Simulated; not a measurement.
## Debugging a calculation of Ti2O

Intended: Ti2O, PBE, plane waves and PAW. The input:

```yaml
crystal:
  lattice:
    - [2.9193980238, 0.0, 0.0]
    - [-1.4596990119, 2.5282728524, 0.0]
    - [0.0, 0.0, 4.713]
  atoms:
    - { symbol: Ti, position: [0.6666666667, 0.3333333333, 0.27874] }
    - { symbol: Ti, position: [0.3333333333, 0.6666666667, 0.72126], spin: 2.0 }
    - { symbol: O, position: [0.0, 0.0, 0.0] }
basis:
  ecutwfc: 420
kpoints:
  mp_grid: { grid: [18, 18, 10] }
hamiltonian:
  xc: pbe
scf:
  occupations: { method: gaussian, width: 0.1 }
output:
  forces: true
  stress: true
  eigenvalues: true
  populations: true
magnetization:
  spin_polarized: false
```

Command:

```bash
dft run input.yaml --threads 1 --pin off --max-ram 2560MiB --backend cpu --events-out ev --progress --plain --runs-dir out
```

The program printed:

```text
Error: inconsistent input (magnetization.spin_polarized): false but per-atom `spin:`, `per_species`, `initial_magnetization`, `magnetic_field`, or `spin_locking` is set
```

Task: Name the fault and the cure.

Result: The fault is starting moments without spin polarisation. Moments need two spin channels. The cure is the moments removed, as this run is meant to be without spin (a magnetic crystal would need spin polarisation switched on instead).

Mended input, as a difference:

```diff
 crystal:
   atoms:
-    - { symbol: Ti, position: [0.3333333333, 0.6666666667, 0.72126], spin: 2.0 }
+    - { symbol: Ti, position: [0.3333333333, 0.6666666667, 0.72126] }
-magnetization:
-  spin_polarized: false
```

The mended run converges, with a pressure of 11.89 GPa, a largest force of 1.108 eV/Å, no gap.

Time of the mended run: 20 s on 1 thread of Intel(R) Xeon(R) Processor @ 2.70GHz, with other jobs on the host, peak memory 0.47 GiB.